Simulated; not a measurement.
Single points with PBE, PAW, spin-restricted, at the geometries given.

Task: Rank them by the largest positive Bader charge, smallest first.
A.
CdAg (420 eV, 10×10×10 mesh on the cell that ran, as a rule the primitive one, fermi-dirac 0.1 eV)
```cif
data_structure
_symmetry_space_group_name_H-M 'Pm-3m'
_symmetry_Int_Tables_number 221
_cell_length_a 3.3781
_cell_length_b 3.3781
_cell_length_c 3.3781
_cell_angle_alpha 90.000
_cell_angle_beta 90.000
_cell_angle_gamma 90.000
_cell_volume 38.55
loop_
_atom_site_label
_atom_site_type_symbol
_atom_site_symmetry_multiplicity
_atom_site_Wyckoff_symbol
_atom_site_fract_x
_atom_site_fract_y
_atom_site_fract_z
_atom_site_occupancy
Ag1 Ag 1 a 0.00000 0.00000 0.00000 1
Cd1 Cd 1 b 0.50000 0.50000 0.50000 1
```
B.
Mo3Os (420 eV, 7×7×7 mesh on the cell that ran, as a rule the primitive one, fermi-dirac 0.1 eV)
```cif
data_structure
_symmetry_space_group_name_H-M 'Pm-3n'
_symmetry_Int_Tables_number 223
_cell_length_a 4.9654
_cell_length_b 4.9654
_cell_length_c 4.9654
_cell_angle_alpha 90.000
_cell_angle_beta 90.000
_cell_angle_gamma 90.000
_cell_volume 122.42
loop_
_atom_site_label
_atom_site_type_symbol
_atom_site_symmetry_multiplicity
_atom_site_Wyckoff_symbol
_atom_site_fract_x
_atom_site_fract_y
_atom_site_fract_z
_atom_site_occupancy
Os1 Os 2 a 0.00000 0.00000 0.00000 1
Mo1 Mo 6 c 0.25000 0.00000 0.50000 1
```
C.
SrCl2 (420 eV, 6×6×6 mesh on the cell that ran, as a rule the primitive one, fermi-dirac 0.1 eV)
```
Sr Cl
1.0
     0.00000    3.50668    3.50668
     3.50668    0.00000    3.50668
     3.50668    3.50668    0.00000
Sr Cl
1 2
Direct
  0.00000 0.00000 0.00000
  0.25000 0.25000 0.25000
  0.75000 0.75000 0.75000
```

Result: A (+0.23 e), B (+0.41 e), C (+1.62 e).

Origins: CdAg, a database entry at a rescaled volume; Mo3Os, a database entry at a rescaled volume; SrCl2, a database entry at a rescaled volume.

Cost: 3 timed runs behind this (inputs of 2 to 8 atoms) took 11 to 60 s of wall time each, on one thread (processor not recorded). The program was a development build.
